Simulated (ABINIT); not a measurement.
# TaC (Fm-3m) in ABINIT: a series of runs

The runs below take TaC through band structure, with PBE.

Program: ABINIT 10.8.3 (patched build). These are calculated values, not measurements. Logs are shortened: lines on timing, memory, paths and dates and some standing lists are left out, and cuts for length are marked. The log counts tension as positive stress, the text compression.

## 1. The crystal as given

The structure is cubic, space group Fm-3m (No. 225). The conventional cell has a = 4.446 Å, b = 4.446 Å, c = 4.446 Å, α = 90.00°, β = 90.00°, γ = 90.00°. Ta (site symmetry m-3m) has 6 C at 2.22 Å as nearest neighbours. C (site symmetry m-3m) has 6 Ta at 2.22 Å as nearest neighbours.

## 2. Band structure, PBE

The input, run.abi:

```
# Datasets: ground state, then fixed potential
ndtset 2

# Pseudopotentials
pp_dirpath "./"
pseudos "Ta.GGA_PBE-JTH.xml, C.GGA_PBE-JTH.xml"

# Structure
acell 3*1.0 Angstrom
rprim
     0.0000000000     2.2230000000     2.2230000000
     2.2230000000     0.0000000000     2.2230000000
     2.2230000000     2.2230000000     0.0000000000
ntypat 2
znucl 73 6
natom 2
typat 1 2
xcart
     0.0000000000     0.0000000000     0.0000000000
     2.2230000000     2.2230000000     2.2230000000 Angstrom

# Plane-wave basis
ecut 517.016339 eV
pawecutdg 38.0
pawxcdev 0

# Exchange and correlation
ixc 11

# Bands and occupations
occopt 3
tsmear 0.00183747

# SCF cycle
nstep 100

# Output
iomode 3
prtwf 0
prteig 0
prtebands 0
enunit 1
prtden1 1
prtvha1 1
prtvclmb1 1
prtpot1 1

# Dataset 1
kptopt1 1
ngkpt1 10 10 10
nshiftk1 1
shiftk1 0.0 0.0 0.0
nband1 13
tolvrs1 1.0e-9

# Dataset 2: bands along G-X-W-K-G-L-U-W-L-K
iscf2 -2
getden2 1
nband2 19
nbdbuf2 4
tolwfr2 1.0e-11
kptopt2 -9
ndivsm2 6
prteig2 1
prtvol2 -3
kptbounds2
     0.0000000000     0.0000000000     0.0000000000
     0.5000000000     0.0000000000     0.5000000000
     0.5000000000     0.2500000000     0.7500000000
     0.3750000000     0.3750000000     0.7500000000
     0.0000000000     0.0000000000     0.0000000000
     0.5000000000     0.5000000000     0.5000000000
     0.6250000000     0.2500000000     0.6250000000
     0.5000000000     0.2500000000     0.7500000000
     0.5000000000     0.5000000000     0.5000000000
     0.3750000000     0.3750000000     0.7500000000
```

Potentials or basis: JTH PAW PBE v2.0.

Started as:

```bash
$ abinit run.abi > log 2>&1
```

run.abo:

```text
.Version 10.8.3 of ABINIT
 DATASET    1 : space group Fm -3 m (#225); Bravais cF (face-center cubic)
================================================================================
 Values of the parameters that define the memory need for DATASET  1.
     intxc =       0    ionmov =       0      iscf =      17    lmnmax =      18
     lnmax =       6     mgfft =      24  mpssoang =       3    mqgrid =    3001
     natom =       2  nloc_mem =       2    nspden =       1   nspinor =       1
    nsppol =       1      nsym =      48    n1xccc =       1    ntypat =       2
    occopt =       3   xclevel =       2
       mpw =         600          nfft =       13824          nkpt =          47
 PAW method is used; the additional fine FFT grid is defined by:
   mgfftf=        36    nfftf =     46656
================================================================================
================================================================================

 DATASET    2 : space group Fm -3 m (#225); Bravais cF (face-center cubic)
================================================================================
 Values of the parameters that define the memory need for DATASET  2.
     intxc =       0    ionmov =       0      iscf =      -2    lmnmax =      18
     lnmax =       6     mgfft =      24  mpssoang =       3    mqgrid =    3001
     natom =       2  nloc_mem =       2    nspden =       1   nspinor =       1
    nsppol =       1      nsym =      48    n1xccc =       1    ntypat =       2
    occopt =       3   xclevel =       2
       mpw =         604          nfft =       13824          nkpt =         103
 PAW method is used; the additional fine FFT grid is defined by:
   mgfftf=        36    nfftf =     46656
================================================================================
================================================================================

--------------------------------------------------------------------------------
------------- Echo of variables that govern the present computation ------------
--------------------------------------------------------------------------------
 -outvars: echo values of preprocessed input variables --------
            acell      1.8897261259E+00  1.8897261259E+00  1.8897261259E+00 Bohr
              amu      1.80947900E+02  1.20110000E+01
             ecut      1.90000000E+01 Hartree
           enunit           1
           getden1          0
           getden2          1
             iscf1         17
             iscf2         -2
              ixc          11
           jdtset        1    2
           kptopt1          1
           kptopt2         -9
         kptrlatt       10    0    0      0   10    0      0    0   10
          kptrlen1     5.94091485E+01
          kptrlen2     3.00000000E+01
            natom           2
            nband1         13
            nband2         19
           nbdbuf1          0
           nbdbuf2          4
[... 1136 lines left out ...]
 Integrated electronic density in atomic spheres:
 ------------------------------------------------
 Atom  Sphere_radius  Integrated_density
    1        2.41973         10.71273675
    2        1.50737          2.50033833

================================================================================

 ----iterations are completed or convergence reached----

 Mean square residual over all n,k,spin=   47.499E-13; max=  99.659E-13
 reduced coordinates (array xred) for    2 atoms
       0.000000000000      0.000000000000      0.000000000000
       0.500000000000      0.500000000000      0.500000000000

 cartesian coordinates (angstrom) at end:
    1      0.00000000000000     0.00000000000000     0.00000000000000
    2      2.22300000000000     2.22300000000000     2.22300000000000
 length scales=  1.889726125908  1.889726125908  1.889726125908 bohr
              =  1.000000000000  1.000000000000  1.000000000000 angstroms
 Eigenvalues (   eV  ) for nkpt= 103  k points:
 kpt#   1, nband= 19, wtk=  1.00000, kpt=  0.0000  0.0000  0.0000 (reduced coord)
 -63.82733  -30.05917  -30.05917  -30.05917   -9.86464    3.64815    3.64815    3.64815
   4.49391    4.49391    4.49391    5.66209    5.66209   11.62155   15.00712   29.01771
  29.01771   29.01772   31.37773
 kpt#   2, nband= 19, wtk=  1.00000, kpt=  0.0294  0.0000  0.0294 (reduced coord)
 -63.82680  -30.06539  -30.06137  -30.06137   -9.83179    3.52287    3.52287    3.60534
   3.96888    4.66400    4.66400    5.67574    6.18337   11.68865   15.09226   28.57317
  28.57317   29.03199   30.98138
 kpt#   3, nband= 19, wtk=  1.00000, kpt=  0.0588  0.0000  0.0588 (reduced coord)
 -63.82520  -30.08373  -30.06787  -30.06787   -9.73456    3.12559    3.28898    3.28898
   3.48219    5.03204    5.03204    5.71760    7.01014   11.89564   15.34278   27.68156
  27.68156   29.07744   29.98018
 kpt#   4, nband= 19, wtk=  1.00000, kpt=  0.0882  0.0000  0.0882 (reduced coord)
 -63.82260  -30.11336  -30.07845  -30.07845   -9.57690    2.27610    3.06010    3.06010
   3.29059    5.47988    5.47988    5.78670    7.81199   12.25561   15.74534   26.69169
  26.69169   28.66352   29.15378
 kpt#   5, nband= 19, wtk=  1.00000, kpt=  0.1176  0.0000  0.1176 (reduced coord)
[... 381 lines left out ...]
   5.51998    7.78829    8.57186   11.89813   12.83589   15.15486   17.25670   18.90518
  21.01164   26.45295   27.01667
 kpt# 101, nband= 19, wtk=  1.00000, kpt=  0.4000  0.4000  0.7000 (reduced coord)
 -63.76751  -30.60817  -30.45285  -30.22591   -6.66961   -1.60531   -0.01090    0.66813
   5.10207    7.88544    8.76155   11.57561   12.36046   15.65173   17.12806   18.83989
  21.79752   25.70628   26.80745
 kpt# 102, nband= 19, wtk=  1.00000, kpt=  0.3875  0.3875  0.7250 (reduced coord)
 -63.76611  -30.58855  -30.48217  -30.24021   -6.83626   -1.24109    0.03172    0.90198
   4.71244    8.02023    8.93372   11.38265   11.85961   15.77493   17.11982   18.95456
  22.52681   25.06313   26.66755
 kpt# 103, nband= 19, wtk=  1.00000, kpt=  0.3750  0.3750  0.7500 (reduced coord)
 -63.76527  -30.59783  -30.47428  -30.25242   -6.97988   -0.94426    0.07145    1.13148
   4.37121    8.18569    9.02589   11.33836   11.40608   15.53652   17.11734   19.34586
  22.93910   24.81194   26.55846

== END DATASET(S) ==============================================================
================================================================================

 -outvars: echo values of variables after computation  --------
            acell      1.8897261259E+00  1.8897261259E+00  1.8897261259E+00 Bohr
           etotal1    -6.4761506355E+01
            fcart1    -0.0000000000E+00 -0.0000000000E+00 -0.0000000000E+00
                      -0.0000000000E+00 -0.0000000000E+00 -0.0000000000E+00
            rprim      0.0000000000E+00  2.2230000000E+00  2.2230000000E+00
                       2.2230000000E+00  0.0000000000E+00  2.2230000000E+00
                       2.2230000000E+00  2.2230000000E+00  0.0000000000E+00
           strten1    -2.2444389375E-04 -2.2444389375E-04 -2.2444389375E-04
                       0.0000000000E+00  0.0000000000E+00  0.0000000000E+00
           xangst      0.0000000000E+00  0.0000000000E+00  0.0000000000E+00
                       2.2230000000E+00  2.2230000000E+00  2.2230000000E+00
             xred      0.0000000000E+00  0.0000000000E+00  0.0000000000E+00
                       5.0000000000E-01  5.0000000000E-01  5.0000000000E-01
 Calculation completed.
```

It took 27 s on 1 thread of Arm Neoverse V2, shared host; peak memory 0.12 GiB.

What came out:

* Free energy: -1762.2504 eV
* Pressure: 6.6 GPa
* Band gap on the k mesh: none (metal or under the smearing width)
* Valence electrons inside the program's atomic spheres: Ta 10.71; C 2.50

Levels at the corners of the path, in eV from the Fermi level:
```
point  band 4  band 5  band 6  band 7  band 8  band 9  band 10  band 11  band 12  band 13
    Γ  -35.00  -14.81   -1.29   -1.29   -1.29   -0.45    -0.45    -0.45     0.72     0.72
    X  -35.25  -12.71   -4.59   -4.54   -1.73   -1.73     2.70     4.20     4.20     7.01
    W  -35.27  -11.81   -5.27   -4.97   -4.97    1.68     1.68     4.21     5.08     6.51
    K  -35.19  -11.92   -5.89   -4.87   -3.81   -0.57     3.24     4.09     6.40     6.47
    Γ  -35.00  -14.81   -1.29   -1.29   -1.29   -0.45    -0.45    -0.45     0.72     0.72
    L  -35.08  -10.35   -8.73   -5.46   -5.46    2.81     2.81     3.80     5.44    10.09
    U  -35.19  -11.92   -5.89   -4.87   -3.81   -0.57     3.24     4.09     6.40     6.47
    W  -35.27  -11.81   -5.27   -4.97   -4.97    1.68     1.68     4.21     5.08     6.51
    L  -35.08  -10.35   -8.73   -5.46   -5.46    2.81     2.81     3.80     5.44    10.09
    K  -35.19  -11.92   -5.89   -4.87   -3.81   -0.57     3.24     4.09     6.40     6.47
```

Caveat: spin-orbit coupling is left out, which moves the levels of the heavy elements.

## 3. Band structure, PBE, spin-orbit coupling, no magnetisation

Edit run.abi of step 2 so:

```diff
@@ -33,2 +33,7 @@
 
+# Spin
+nspinor 2
+nspden 1
+pawspnorb 1
+
 # SCF cycle
@@ -48,3 +53,3 @@
 # Dataset 1
-kptopt1 1
+kptopt1 4
 ngkpt1 10 10 10
@@ -52,3 +57,3 @@
 shiftk1 0.0 0.0 0.0
-nband1 13
+nband1 26
 tolvrs1 1.0e-9
@@ -58,4 +63,4 @@
 getden2 1
-nband2 19
-nbdbuf2 4
+nband2 38
+nbdbuf2 8
 tolwfr2 1.0e-11
```

Potentials or basis: JTH PAW PBE v2.0.

Started as:

```bash
$ abinit run.abi > log 2>&1
```

run.abo:

```text
.Version 10.8.3 of ABINIT
 DATASET    1 : space group F4 3 2 (#209); Bravais cF (face-center cubic)
================================================================================
 Values of the parameters that define the memory need for DATASET  1.
     intxc =       0    ionmov =       0      iscf =      17    lmnmax =      18
     lnmax =       6     mgfft =      24  mpssoang =       3    mqgrid =    3001
     natom =       2  nloc_mem =       2    nspden =       1   nspinor =       2
    nsppol =       1      nsym =      24    n1xccc =       1    ntypat =       2
    occopt =       3   xclevel =       2
       mpw =         600          nfft =       13824          nkpt =          55
 PAW method is used; the additional fine FFT grid is defined by:
   mgfftf=        36    nfftf =     46656
================================================================================
================================================================================

 DATASET    2 : space group F4 3 2 (#209); Bravais cF (face-center cubic)
================================================================================
 Values of the parameters that define the memory need for DATASET  2.
     intxc =       0    ionmov =       0      iscf =      -2    lmnmax =      18
     lnmax =       6     mgfft =      24  mpssoang =       3    mqgrid =    3001
[... 1725 lines left out ...]
   3.55706    3.55706    4.95383    4.95383    5.10012    5.10012    5.75142    5.75142
   7.02195    7.02195   11.89243   11.89243   15.34817   15.34817   27.17728   27.17728
[... 587 lines left out ...]
  12.37378   12.37378   15.62737   15.62737   17.14859   17.14859   18.82404   18.82404
  21.84427   21.84427   25.69513   25.69513   26.83682   26.83690
 kpt# 102, nband= 38, wtk=  1.00000, kpt=  0.3875  0.3875  0.7250 (reduced coord)
 -63.78820  -63.78820  -35.73477  -35.73477  -28.16639  -28.16639  -27.90158  -27.90158
  -6.83431   -6.83431   -1.27077   -1.27077    0.04438    0.04438    0.94088    0.94088
   4.70352    4.70352    7.95016    7.95016    8.92490    8.92490   11.39849   11.39849
  11.87481   11.87481   15.74954   15.74954   17.14454   17.14454   18.93680   18.93680
  22.57245   22.57245   25.06240   25.06241   26.68509   26.68556
 kpt# 103, nband= 38, wtk=  1.00000, kpt=  0.3750  0.3750  0.7500 (reduced coord)
 -63.78736  -63.78736  -35.73762  -35.73762  -28.16890  -28.16890  -27.91012  -27.91012
  -6.97940   -6.97940   -0.98738   -0.98738    0.09846    0.09846    1.16975    1.16975
   4.36731    4.36731    8.10878    8.10878    9.01196    9.01196   11.33993   11.33993
  11.44703   11.44703   15.51844   15.51844   17.13597   17.13597   19.32532   19.32532
  22.98738   22.98738   24.81124   24.81124   26.57306   26.57333

== END DATASET(S) ==============================================================
================================================================================

 -outvars: echo values of variables after computation  --------
            acell      1.8897261259E+00  1.8897261259E+00  1.8897261259E+00 Bohr
           etotal1    -6.4792127997E+01
            fcart1    -0.0000000000E+00 -0.0000000000E+00 -0.0000000000E+00
                      -0.0000000000E+00 -0.0000000000E+00 -0.0000000000E+00
            rprim      0.0000000000E+00  2.2230000000E+00  2.2230000000E+00
                       2.2230000000E+00  0.0000000000E+00  2.2230000000E+00
                       2.2230000000E+00  2.2230000000E+00  0.0000000000E+00
           strten1    -2.3351902588E-04 -2.3351902588E-04 -2.3351902588E-04
                       0.0000000000E+00  0.0000000000E+00  0.0000000000E+00
           xangst      0.0000000000E+00  0.0000000000E+00  0.0000000000E+00
                       2.2230000000E+00  2.2230000000E+00  2.2230000000E+00
             xred      0.0000000000E+00  0.0000000000E+00  0.0000000000E+00
                       5.0000000000E-01  5.0000000000E-01  5.0000000000E-01
 Calculation completed.
```

Wall time 2 min (1 thread of Arm Neoverse V2, shared host); peak memory 0.17 GiB.

Results:

```yaml
Free_energy: -1763.0836 eV
Pressure: 6.9 GPa
Band_gap_on_the_k_mesh: none (metal or under the smearing width)
Valence_electrons_inside_the_program's_atomic_spheres: Ta 10.72; C 2.50
```

Levels at the corners of the path, in eV from the Fermi level:
| point | band 12 | band 13 | band 14 | band 15 | band 16 | band 17 | band 18 | band 19 | band 20 | band 21 |
| --- | --- | --- | --- | --- | --- | --- | --- | --- | --- | --- |
| Γ | -1.43 | -1.43 | -1.43 | -1.06 | -1.06 | -0.57 | -0.57 | -0.35 | -0.35 | -0.35 |
| X | -4.61 | -4.53 | -4.53 | -1.85 | -1.85 | -1.45 | -1.45 | 2.67 | 2.67 | 3.95 |
| W | -5.27 | -5.20 | -5.20 | -4.66 | -4.66 | 1.66 | 1.66 | 1.70 | 1.70 | 4.17 |
| K | -5.91 | -4.82 | -4.82 | -3.75 | -3.75 | -0.55 | -0.55 | 3.19 | 3.19 | 4.09 |
| Γ | -1.43 | -1.43 | -1.43 | -1.06 | -1.06 | -0.57 | -0.57 | -0.35 | -0.35 | -0.35 |
| L | -8.71 | -5.51 | -5.51 | -5.39 | -5.39 | 2.76 | 2.76 | 2.79 | 2.79 | 3.87 |
| U | -5.91 | -4.82 | -4.82 | -3.75 | -3.75 | -0.55 | -0.55 | 3.19 | 3.19 | 4.09 |
| W | -5.27 | -5.20 | -5.20 | -4.66 | -4.66 | 1.66 | 1.66 | 1.70 | 1.70 | 4.17 |
| L | -8.71 | -5.51 | -5.51 | -5.39 | -5.39 | 2.76 | 2.76 | 2.79 | 2.79 | 3.87 |
| K | -5.91 | -4.82 | -4.82 | -3.75 | -3.75 | -0.55 | -0.55 | 3.19 | 3.19 | 4.09 |
